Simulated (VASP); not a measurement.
**YSi2 under changes of volume**

One of the cells (18.069 Å³/atom); the others are scaled copies at fixed shape and fractional positions:

```
Y Si
1.0
     3.87550    0.00000    0.00000
    -1.93775    3.35628    0.00000
     0.00000    0.00000    4.16742
Y Si
1 2
Direct
  0.00000 0.00000 0.00000
  0.66667 0.33333 0.50000
  0.33333 0.66667 0.50000
```

* Program: VASP 6.6.1
* Functional: PBE
* Potentials or basis: VASP PAW PBE potentials, release 64 (Y_sv, Si)
* Cutoff: 520 eV
* k mesh: 8 × 8 × 7
* Occupations: fermi-dirac, width 0.05 eV
* Spin: no spin polarisation

```csv
volume (Å³/atom),energy over the lowest point (meV/atom),pressure (GPa)
16.652,?,?
17.006,104.95,16.7
17.360,71.73,13.4
18.069,24.93,8.0
18.423,9.94,5.6
18.777,0.00,3.5
```

Problem. What does the run at 16.652 Å³/atom give?

Solution. Energy over the lowest point 145.76 meV/atom; pressure 20.3 GPa.

Worked out: A Birch-Murnaghan fit of order 3 (a polynomial in V^(-2/3)) to the other rows has no minimum within the range. It gives 145.66 meV/atom at 16.652 Å³/atom, against the run's 145.76, and -dE/dV = 20.3 GPa, against 20.3.

Energies are extrapolated to zero smearing.

Cost: 6 timed runs behind this (PBE equation of state; inputs of 3 atoms) needed 44 to 68 s of wall time each (median 50 s), on one MPI rank of Intel Xeon Platinum 8375C (Ice Lake). Launch command: `mpirun -np 1 vasp_std > vasp.out`. The hosts were shared, so the times are rough.
